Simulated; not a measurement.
**Gradients around a point defect in SiC with arsenic replacing Si**

Defect: arsenic replacing Si, cell charge +1, 32 atoms; a supercell of SiC (wurtzite type, P6_3mc) built from an entry of the Crystallography Open Database (COD), with the ions relaxed around the defect (PBE).

Space group P3m1 (No. 156); a = 6.1520, c = 10.0960 Å, γ = 120.00°.

| site | Wyckoff | site symmetry | x | y | z |
| --- | --- | --- | --- | --- | --- |
| As | 1a | 3m. | 0.0000 | 0.0000 | 0.0030 |
| Si2 | 1a | 3m. | 0.0000 | 0.0000 | 0.5021 |
| Si3 | 3d | .m. | 0.9968 | 0.4984 | 0.0040 |
| Si4 | 3d | .m. | 0.9993 | 0.4997 | 0.5020 |
| Si9 | 3d | .m. | 0.1686 | 0.8314 | 0.2546 |
| Si10 | 3d | .m. | 0.1672 | 0.8328 | 0.7483 |
| Si15 | 1c | 3m. | 0.6667 | 0.3333 | 0.2538 |
| Si16 | 1c | 3m. | 0.6667 | 0.3333 | 0.7512 |
| C17 | 1a | 3m. | 0.0000 | 0.0000 | 0.1944 |
| C18 | 1a | 3m. | 0.0000 | 0.0000 | 0.6906 |
| C19 | 3d | .m. | 0.9997 | 0.4998 | 0.1904 |
| C20 | 3d | .m. | 0.9995 | 0.4998 | 0.6899 |
| C25 | 3d | .m. | 0.1667 | 0.8333 | 0.4408 |
| C26 | 3d | .m. | 0.1699 | 0.8301 | 0.9381 |
| C31 | 1c | 3m. | 0.6667 | 0.3333 | 0.4404 |
| C32 | 1c | 3m. | 0.6667 | 0.3333 | 0.9399 |

One atom of each set is listed.

Computed with an electronic-structure code: DFT, PBE, plane waves and PAW, scalar-relativistic, 420 eV cutoff, Γ-centred 4×4×2 k-points, Fermi–Dirac smearing 0.01 eV, cell charge +1.

C_Q = eQV_zz/h, which is 24.18 MHz for Q = 1 b and V_zz = 10²¹ V/m²; η = (V_xx − V_yy)/V_zz.

Moments used: Q(75As) = 311.0 mb. A dash for C_Q marks nuclei without such a moment.

The last gradient column comes from a run on the pure host: its own cell of 4 atoms at the same lattice, PBE, 12×12×7 k-points, ions relaxed with PBE. Small differences can come from the two k-meshes. Its pressure is 3 GPa.

Question: What gradients do the nuclei at and around the defect feel?

Answer: The run is not spin-polarised.

```
site  atoms alike  distance (Å)  V_zz (10²¹ V/m²)     η  C_Q (MHz)  V_zz (η) in the pure host
  As            1          0.00             -0.40  0.00      -3.01             Si 0.34 (0.00)
 C26            3          1.93              2.35  0.03          –                0.20 (0.00)
 C17            1          1.93              2.63  0.00          –                0.20 (0.00)
 Si3            3          3.08              0.73  0.85          –                0.34 (0.00)
 Si9            3          3.11              0.88  0.58          –                0.34 (0.00)
Si10            3          3.13              1.85  0.08          –                0.34 (0.00)
 C18            1          3.15              0.23  0.00          –                0.20 (0.00)
 C32            1          3.61             0.047  0.00          –                0.20 (0.00)
 C19            3          3.61              0.27  0.24          –                0.20 (0.00)
Si15            1          4.36             -0.31  0.00          –                0.34 (0.00)
Si16            1          4.37              0.90  0.00          –                0.34 (0.00)
 C20            3          4.41              0.16  0.02          –                0.20 (0.00)
 C31            1          5.67              0.24  0.00          –                0.20 (0.00)
 Si4            3          5.90              0.47  0.41          –                0.34 (0.00)
```

The nearest sites are listed, then the nearest (where missing) and the farthest of each element: 14 of 16 sites, with |V_zz| up to 0.69 on the others.

Against the pure host, among the host's own atoms, the gradient tensor moves most on C17 at 1.93 Å, by 2.43 along its most changed direction (V_zz from 0.20 to 2.63); on Si4, the farthest listed (5.90 Å), it moves by 0.17. On C26, Si3 and Si9 the largest value lies along another axis than in the host, so the two V_zz can't be compared directly. On Si15 the defect's part outweighs the host's, and V_zz turns sign along the same axis.

The impurity has 4 C at 1.93 Å.

The defect repeats with the cell of 32 atoms, so it feels its images. Si3, C32, C19, Si15, Si16, C20 and C31 and others lie about as near to a second image as to the first, so V_zz and η there (zeros too) aren't those beside a lone defect. The relaxation keeps the site symmetry 3m of the start, so the impurity can move only along its axis; a start off the site could end lower. A uniform background compensates the cell's charge. The cell keeps the host's lattice, and with the defect in it the PBE pressure is 8 GPa (in a charged cell this depends on the convention for the mean potential).

The relaxation (5 steps) took 89 s of wall time (89 s of CPU time) and 0.74 GiB at its peak, on 1 thread of Arm Neoverse V2 (aarch64; 8 cores open to the job, memory cap 3.0 GiB, no GPU), a shared host with a load of 0.6 a core.
